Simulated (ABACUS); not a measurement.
Crystal: TiPt.

```
CELL_PARAMETERS angstrom
3.19200 0.00000 0.00000
0.00000 3.19200 0.00000
0.00000 0.00000 3.19200
ATOMIC_POSITIONS crystal
Pt 0.00000 0.00000 0.00000
Ti 0.50000 0.50000 0.50000
```

| Quantity | Value |
| --- | --- |
| Program | ABACUS 3.10.1 |
| Task | single point |
| Functional | PBE |
| Potentials or basis | PseudoDojo NC SR 0.4.1 PBE standard |
| Cutoff | 1143 eV |
| Density cutoff | 4572 eV |
| Basis | plane waves |
| k mesh | 8 × 8 × 8 |
| Occupations | fermi-dirac, width 0.05 eV |
| Spin | no spin polarisation |

On this cell: pressure -2.0 GPa; largest force zero by symmetry; band gap on the k mesh none (metal or under the smearing width).

The same run follows on a disturbed copy (atoms moved at random, drawn with an rms of 0.05 Å):

```
Pt Ti
1.0
     3.19200    0.00000    0.00000
     0.00000    3.19200    0.00000
     0.00000    0.00000    3.19200
Pt Ti
1 1
Direct
  0.99665 0.01319 0.99677
  0.48754 0.51089 0.48628
```

What does the disturbed cell give?

The energy (extrapolated to zero smearing) moves by +1.3 meV/atom; pressure -1.9 GPa; largest force 0.109 eV/Å; band gap on the k mesh none (metal or under the smearing width).

Forces on the atoms (eV/Å):
```
Pt  -0.071 -0.018 -0.081
Ti   0.071  0.018  0.081
```

Run times: of two timed runs behind this (PBE single point; inputs of 2 atoms), the shorter took 9.9 s of wall time and the longer 77 s, on 4 MPI ranks of Intel Xeon Platinum 8488C (Sapphire Rapids). Launch command: `OMP_NUM_THREADS=1 mpirun -np 4 abacus > log`. The hosts were shared, so the times are rough.
